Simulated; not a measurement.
# Notes on AlPd$_{5}$I$_{2}$

```xyz
8
Lattice="0.0000 4.1149 0.0000 4.1149 0.0000 0.0000 2.0575 2.0575 -9.9314" Properties=species:S:1:pos:R:3 pbc="T T T"
Pd    0.0000    0.0000    0.0000
I     2.0575    2.0575   -6.3010
I     4.1149    4.1149   -3.6303
Pd    2.0575    4.1149   -8.1648
Pd    4.1149    2.0575   -8.1648
Pd    4.1149    2.0575   -1.7666
Pd    2.0575    4.1149   -1.7666
Al    2.0575    2.0575    0.0000
```

Level: PBE, no spin polarisation; 420 eV; 8×8×8 Γ-centred mesh; fermi-dirac occupations (width 0.1 eV); the program, fixed geometry.

Task: Metal or insulator?

Result: It is a metal, with about 3.4 states/eV a cell as the mean within 0.25 eV of the Fermi level, mostly Pd d (66 %) and I p (29 %).

Task: What does the stress say?

Result: The pressure is -0.7 GPa (compression positive), so with the atoms held at these fractions the cell would first shrink.

Task: Describe some of the short contacts.

Result: Pd–Pd at 2.71 Å: least valence density 0.33 e/Å³ and ELF 0.23 there. I–Pd at 2.78 Å: least valence density 0.35 e/Å³ and ELF 0.28 there. Pd–Al at 2.71 Å is left out, since its least density falls inside a PAW sphere. Both are smooth PAW fields, read partly inside the augmentation spheres.

Task: What is the formation energy?

Result: -0.41 eV an atom against the elements' usual phases (free molecules for gases, crystals otherwise, with no correction for O₂ or N₂), so it is bound against them; other compounds may still compete. Relaxing would lower it.

Task: Which element gives electrons and which takes them?

Result: Bader charges in e: Al +1.67, Pd -0.31 to -0.27, I -0.07. In the mean Al gives up most and Pd takes most.

Origin: a database entry at a rescaled volume. Caveats: odd electron count without spin polarisation, so a magnetic state may lie lower.

The run behind this (8 atoms in its input) took 2.5 min on one thread (processor not recorded). The program was a development build.
